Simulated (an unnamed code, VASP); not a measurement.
Given: the input of a run of VASP 6.6.1 on Ir.

POSCAR

```
Ir
1.0
    0.0000000000      1.8897103398      1.8897103398
    1.8897103398      0.0000000000      1.8897103398
    1.8897103398      1.8897103398      0.0000000000
Ir
1
Direct
    0.0000000000      0.0000000000      0.0000000000
```

File INCAR.step1:

```
SYSTEM = Ir
PREC = Accurate
ENCUT = 520
ISMEAR = -1
SIGMA = 0.05
LREAL = .False.
LASPH = .True.
NELM = 60
NBANDS = 10
GGA = PE
ALGO = Normal
EDIFF = 1E-4
LWAVE = .True.
LCHARG = .False.
```

Contents of INCAR.step2:

```
SYSTEM = Ir
PREC = Accurate
ENCUT = 520
EDIFF = 1E-6
ISMEAR = -1
SIGMA = 0.05
LREAL = .False.
LASPH = .True.
NELM = 60
ALGO = Normal
ISIF = 2
LWAVE = .False.
LCHARG = .False.
METAGGA = R2SCAN
LMIXTAU = .True.
NBANDS = 10
ISTART = 1
```

Contents of KPOINTS:

```
Automatic mesh
0
Gamma
  12 12 12
  0 0 0
```

Potentials or basis: VASP PAW PBE potentials, release 64 (Ir).

Command:

```bash
$ cat potpaw_PBE.64/Ir/POTCAR > POTCAR
$ cp INCAR.step1 INCAR
$ mpirun -np 1 vasp_std > vasp.out
$ cp INCAR.step2 INCAR
$ mpirun -np 1 vasp_std > vasp.out
```

Set up the same calculation for the unnamed code. Potentials there: unnamed-code PAW.

As run (the cutoff follows the program's own potentials):

File input.yaml:

```yaml
crystal:
  lattice:
    - [0.0, 1.8897103398, 1.8897103398]
    - [1.8897103398, 0.0, 1.8897103398]
    - [1.8897103398, 1.8897103398, 0.0]
  atoms:
    - { symbol: Ir, position: [0.0, 0.0, 0.0] }
hamiltonian:
  xc: r2scan
  pseudopotentials: { kind: paw }
kpoints:
  mp_grid: { grid: [12, 12, 12] }
scf:
  occupations: { method: fermi_dirac, width: 0.05 }
output:
  forces: true
  stress: true
  eigenvalues: true
```

Potentials or basis: unnamed-code PAW.

The run is started by

```sh
$ dft run input.yaml --threads 2 --pin off --max-ram 5632MiB --backend cpu --events-out ev --progress --plain --runs-dir out
```

Both were run:

|  | VASP | unnamed code | unnamed code less VASP |
| --- | --- | --- | --- |
| gap on the k mesh at the Fermi level (eV) | none | none | - |
| pressure (GPa) | 24.7 | 21.4 | -3.29 |

A gap of «none» marks a metal or a gap that the smearing closes. With one functional, cell and mesh, what is left measures potentials, basis and numerics. The two sets of potentials don't hold the same shells in valence.

Caveats: so large a pressure means that the cell lies far from this level's equilibrium, or that cutoff or potentials fall short (VASP); the potentials were made for another functional, which shifts forces and pressure (VASP); the PAW data sets come from PBE, with cores solved anew for the run's functional, which leaves a small shift of forces and pressure (unnamed code). The runs have no spin-orbit coupling, so splittings on Ir are missing.

How long it took:

- unnamed code: 1.1 s of wall time on 2 threads of an Arm Neoverse V1, started by `dft run input.yaml --threads 2 --pin off --max-ram 5632MiB --backend cpu --events-out ev --progress --plain --runs-dir out`.

Each run was timed once on a host shared with other jobs, which can slow it. A run may also have computed things that aren't shown. The unnamed code was a development build. These times show the scale of the cost.
